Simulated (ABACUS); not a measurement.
# ZnSe (Stilleite) (F-43m) in ABACUS: a series of runs

The runs below take ZnSe (Stilleite) through single point, relaxation of cell and atoms, with PBE, SCAN, AM05.

Program: ABACUS 3.10.1. These are calculated values, not measurements. Logs are shortened: lines on timing, memory, paths and dates and some standing lists are left out, and cuts for length are marked.

**Experimental background.**

From “Alloy Disordering Effects on the Thermal Conductivity and Energy Gap Temperature Dependence of Cd1−xZnxSe Ternary Crystals Grown by the Bridgman Method”, 2023, pmc:10253836, for a bulk crystal of ZnSe at 300 K: band gap 2.695 ± 0.003 eV (an exciton energy, a little under the gap).

The runs below are set against these values where they give the same quantity.

## 1. Starting point

The structure is cubic, space group F-43m (No. 216). Conventional cell: a = 5.668 Å, b = 5.668 Å, c = 5.668 Å, α = 90.00°, β = 90.00°, γ = 90.00°. Around Se (site symmetry -43m) lie 4 Zn at 2.45 Å. Zn (site symmetry -43m) has 4 Se at 2.45 Å as nearest neighbours.

## 2. Single point, PBE

Contents of INPUT:

```
INPUT_PARAMETERS
suffix              ZnSe
calculation         scf
basis_type          lcao
pseudo_dir          ./
orbital_dir         ./
symmetry            1
dft_functional      pbe
ecutwfc             100
pseudo_rcut         10
nspin               1
nbands              19
ks_solver           genelpa
smearing_method     fd
smearing_sigma      0.00367493
scf_thr             1e-07
scf_nmax            100
mixing_type         broyden
mixing_beta         0.7
cal_force           1
cal_stress          1
out_mul             1
out_chg             1
```

Contents of STRU:

```
ATOMIC_SPECIES
Se 78.9710 Se.upf
Zn 65.3800 Zn.upf

NUMERICAL_ORBITAL
Se_confined-atom_7au_1s1p1d.orb
Zn_confined-atom_7au_2s1p1d.orb

LATTICE_CONSTANT
1.8897261246

LATTICE_VECTORS
0.0000000000 2.8338000000 2.8338000000
2.8338000000 0.0000000000 2.8338000000
2.8338000000 2.8338000000 0.0000000000

ATOMIC_POSITIONS
Cartesian

Se
0.0
1
4.2507000000 4.2507000000 4.2507000000 1 1 1

Zn
0.0
1
0.0000000000 0.0000000000 0.0000000000 1 1 1
```

Contents of KPT:

```
K_POINTS
0
Gamma
7 7 7 0 0 0
```

Potentials or basis: unnamed-code NC PBE, SZ LCAO (the cutoffs set its grid).

Command:

```sh
$ OMP_NUM_THREADS=1 mpirun -np 4 abacus > log
```

running log:

```text
[... set-up lines left out ...]
 LCAO ALGORITHM --------------- ION=   1  ELEC=   1--------------------------------

 Density error is 0.0484142972816
----------------------------------------------------------
     Energy           Rydberg                 eV
----------------------------------------------------------
 E_KohnSham     -660.3485343508      -8984.5027331200
 E_Harris       -659.6082363991      -8974.4304627584
 E_Fermi        0.6791470753         9.2402700042
----------------------------------------------------------

 LCAO ALGORITHM --------------- ION=   1  ELEC=   2--------------------------------

 Density error is 0.0115765837482
----------------------------------------------------------
     Energy           Rydberg                 eV
----------------------------------------------------------
 E_KohnSham     -660.3581196540      -8984.6331478601
 E_Harris       -659.8779173517      -8978.0996603560
 E_Fermi        0.7248715014         9.8623827370
----------------------------------------------------------

 LCAO ALGORITHM --------------- ION=   1  ELEC=   3--------------------------------

 Density error is 0.00113863478551
----------------------------------------------------------
     Energy           Rydberg                 eV
----------------------------------------------------------
 E_KohnSham     -660.3594011672      -8984.6505837421
 E_Harris       -660.1856359390      -8982.2863865236
 E_Fermi        0.7444792438         10.1291597579
----------------------------------------------------------

 LCAO ALGORITHM --------------- ION=   1  ELEC=   4--------------------------------

 Density error is 0.000139153899187
----------------------------------------------------------
     Energy           Rydberg                 eV
----------------------------------------------------------
 E_KohnSham     -660.3594045355      -8984.6506295696
 E_Harris       -660.3388123871      -8984.3704590172
 E_Fermi        0.7476093449         10.1717469688
----------------------------------------------------------

 LCAO ALGORITHM --------------- ION=   1  ELEC=   5--------------------------------

 Density error is 3.62400132917e-05
----------------------------------------------------------
     Energy           Rydberg                 eV
----------------------------------------------------------
 E_KohnSham     -660.3594046398      -8984.6506309893
 E_Harris       -660.3544174586      -8984.5827769072
 E_Fermi        0.7478017658         10.1743649894
----------------------------------------------------------

 LCAO ALGORITHM --------------- ION=   1  ELEC=   6--------------------------------

 Density error is 1.04701254656e-06
----------------------------------------------------------
     Energy           Rydberg                 eV
----------------------------------------------------------
 E_KohnSham     -660.3594046420      -8984.6506310193
 E_Harris       -660.3593795396      -8984.6502894837
 E_Fermi        0.7479129671         10.1758779605
----------------------------------------------------------

 LCAO ALGORITHM --------------- ION=   1  ELEC=   7--------------------------------

 Density error is 1.48992879498e-07
----------------------------------------------------------
     Energy           Rydberg                 eV
----------------------------------------------------------
 E_KohnSham     -660.3594046420      -8984.6506310195
 E_Harris       -660.3593993647      -8984.6505592177
 E_Fermi        0.7479135395         10.1758857481
----------------------------------------------------------

 LCAO ALGORITHM --------------- ION=   1  ELEC=   8--------------------------------

 Density error is 4.62815627989e-08
----------------------------------------------------------
     Energy           Rydberg                 eV
----------------------------------------------------------
 E_KohnSham     -660.3594046420      -8984.6506310185
 E_KS(sigma->0) -660.3594045538      -8984.6506298193
 E_Harris       -660.3594039197      -8984.6506211910
 E_band         -71.2133167436       -968.9068811924
 E_one_elec     -489.6980394646      -6662.6836361474
 E_Hartree      251.8004783750       3425.9212650260
 E_xc           -93.7187136867       -1275.1085153703
 E_Ewald        -328.7431296894      -4472.7797421283
 E_entropy(-TS) -0.0000001763        -0.0000023984
 E_descf        0.0000000000         0.0000000000
 E_exx          0.0000000000         0.0000000000
 E_Fermi        0.7479134758         10.1758848812
----------------------------------------------------------

 charge density convergence is achieved
 final etot is -8984.650631 eV
 EFERMI = 10.175884881 eV

 STATE ENERGY(eV) AND OCCUPATIONS    NSPIN == 1
 1/20 kpoint (Cartesian) = 0.0000 0.0000 0.0000 (1265 pws)
       1       -117.774     0.00583090
       2       -71.9269     0.00583090
       3       -71.9269     0.00583090
       4       -71.9269     0.00583090
       5       -35.1686     0.00583090
       6       -35.1686     0.00583090
[... 11 lines left out ...]
      18        9.71658     0.00583031
      19        10.5651    2.42363e-06

 2/20 kpoint (Cartesian) = 0.025206 0.025206 0.025206 (1283 pws)
       1       -117.774      0.0466472
       2       -71.9269      0.0466472
       3       -71.9269      0.0466472
       4       -71.9269      0.0466472
       5       -35.1686      0.0466472
       6       -35.1686      0.0466472
[... 11 lines left out ...]
      18        9.57148      0.0466470
      19        12.0999    9.06061e-19

 3/20 kpoint (Cartesian) = 0.050412 0.050412 0.050412 (1285 pws)
       1       -117.774      0.0466472
       2       -71.9270      0.0466472
       3       -71.9269      0.0466472
       4       -71.9269      0.0466472
       5       -35.1687      0.0466472
       6       -35.1685      0.0466472
[... 11 lines left out ...]
      18        9.25805      0.0466472
      19        13.0937    2.11305e-27

 4/20 kpoint (Cartesian) = 0.075618 0.075618 0.075618 (1281 pws)
       1       -117.774      0.0466472
       2       -71.9270      0.0466472
       3       -71.9269      0.0466472
       4       -71.9269      0.0466472
       5       -35.1688      0.0466472
       6       -35.1685      0.0466472
[... 11 lines left out ...]
      18        9.01845      0.0466472
      19        13.2319    1.33322e-28

 5/20 kpoint (Cartesian) = 0.0000 0.0000 0.050412 (1290 pws)
       1       -117.774      0.0349854
       2       -71.9269      0.0349854
       3       -71.9269      0.0349854
       4       -71.9269      0.0349854
       5       -35.1687      0.0349854
       6       -35.1686      0.0349854
[... 11 lines left out ...]
      18        9.30612      0.0349854
      19        12.5551    7.55571e-23

 6/20 kpoint (Cartesian) = 0.025206 0.075618 0.025206 (1290 pws)
       1       -117.774       0.139942
       2       -71.9270       0.139942
       3       -71.9269       0.139942
       4       -71.9269       0.139942
       5       -35.1688       0.139942
       6       -35.1685       0.139942
[... 11 lines left out ...]
      18        8.92648       0.139942
      19        13.5385    8.67563e-31

[... levels at 14 further k points ...]

 correction force for each atom along direction 1 is -0.166857
 correction force for each atom along direction 2 is -0.0602730
 correction force for each atom along direction 3 is -0.0737558
------------------------------------------------------------------------------------------
 TOTAL-FORCE (eV/Angstrom)
------------------------------------------------------------------------------------------
                       Se1         0.0000000000         0.0000000000         0.0000000000
                       Zn1         0.0000000000         0.0000000000         0.0000000000
------------------------------------------------------------------------------------------

----------------------------------------------------------------
 TOTAL-STRESS (KBAR)
----------------------------------------------------------------
       116.9606680725        -0.0000000000        -0.0000000000
         0.0000000000       116.9606680725        -0.0000000000
         0.0000000000         0.0000000000       116.9606680725
----------------------------------------------------------------
 TOTAL-PRESSURE: 116.960668 KBAR

 --------------------------------------------
 !FINAL_ETOT_IS -8984.6506310185450275 eV
 --------------------------------------------
```

Wall time 1.7 s (4 MPI ranks of AMD EPYC 9R14 (Zen 4), shared host); peak memory 0.36 GiB.

The run converged, but some of its settings lie outside the range that counts as converged, so its numbers aren't taken as properties of the crystal.

Results:

| Quantity | Value |
| --- | --- |
| Free energy | -8984.6506 eV |
| Pressure | 11.7 GPa |
| Band gap on the k mesh | 0.85 eV, direct |
| Mulliken charges | Se -0.95; Zn +0.95 e |

Caveat: the atomic orbitals were generated for these runs and aren't a published set; Mulliken charges move with the basis; the basis of atomic orbitals isn't converged, which shifts pressures, moduli and gaps.

(Continued in part 2 of 3.)
